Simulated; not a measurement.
**SiTe2: the effect of functional**

Crystal: SiTe2.

```
Te Si
1.0
     3.77496    0.00000    0.00000
    -1.88748    3.26921    0.00000
     0.00000    0.00000    7.03157
Te Si
2 1
Direct
  0.66667 0.33333 0.22659
  0.33333 0.66667 0.77341
  0.00000 0.00000 0.00000
```

The cell comes from a database or a generator and needn't be the stable form of this composition.

The cell isn't the ideal one: volume scaled by 0.98.

Alike in all runs:

```yaml
Program: an electronic-structure code
Task: single point
Potentials_or_basis: all-electron LAPW, scalar-relativistic
Basis_error_allowed: 0.002 eV/atom
k_mesh: 8 × 8 × 4
Occupations: fermi-dirac, width 0.05 eV
Spin: no spin polarisation
```

Q: One run gave: pressure 1.2 GPa; largest force 0.23 eV/Å. Which functional did it use?
A. PBEsol
B. LDA
C. r2SCAN

A: C.

```csv
functional,cutoff,pressure (GPa),largest force (eV/Å)
LDA,188 eV (chosen from the basis error),-1.5,0.16
PBEsol,187 eV (chosen from the basis error),-0.5,0.25
r2SCAN,187 eV (chosen from the basis error),1.2,0.23
```

Caveats: this functional lacks dispersion, which binds the layers, so the pressure and a relaxed spacing across them are unreliable (some runs).

Wall times with 3 atoms in the input: LDA single point, 5.4 s; PBEsol single point, 6.2 s; r2SCAN single point, 7.6 s. They ran on 2 threads of AMD EPYC 7R43 (Zen 3). The times give a sense of scale, and aren't a controlled comparison. The hosts were shared, and the program was a development build.
